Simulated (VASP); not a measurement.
A run of VASP 6.6.1:

Contents of INCAR:

```
SYSTEM = HgS
ALGO     = Normal         ! electronic algorithm
EDIFF    = 1E-7           ! SCF threshold, eV
EDIFFG   = -0.005         ! ionic threshold
ENCUT    = 680            ! plane-wave cutoff, eV
GGA      = PE             ! functional
IBRION   = 2              ! ionic algorithm
ISIF     = 3              ! what is computed and relaxed
ISMEAR   = -1             ! smearing method
LASPH    = .True.         ! aspherical terms in the spheres
LCHARG   = .False.        ! write CHGCAR
LREAL    = .False.        ! projectors in reciprocal space
LWAVE    = .False.        ! write WAVECAR
NELM     = 60             ! most SCF steps
NSW      = 60             ! ionic steps
PREC     = Accurate       ! precision mode
SIGMA    = 0.05           ! smearing width, eV
```

File KPOINTS:

```
k-points
0
Gamma
  8 8 8
  0 0 0
```

The input POSCAR:

```
HgS
1.0
    0.0000000000      2.9258500000      2.9258500000
    2.9258500000      0.0000000000      2.9258500000
    2.9258500000      2.9258500000      0.0000000000
Hg S
1 1
Direct
    0.0000000000      0.0000000000      0.0000000000
    0.7500000000      0.7500000000      0.7500000000
```

Potentials or basis: VASP PAW PBE potentials, release 64 (Hg_sv_GW, S_GW).

The run is started by

```console
$ cat potpaw_PBE.64/Hg_sv_GW/POTCAR potpaw_PBE.64/S_GW/POTCAR > POTCAR
$ mpirun -np 1 vasp_std > vasp.out
```

Hardware: 1 thread of AMD EPYC 7R43 64-Core Processor (Zen 3), with other jobs on the host.

**Question.** Estimate the wall time of this run.

**Answer.** Run time: 3.5 min on 1 thread of AMD EPYC 7R43 64-Core Processor (Zen 3), on a shared host, peak memory 0.2 GiB. Counts: scf iterations 37, k points 29, ion steps 3.
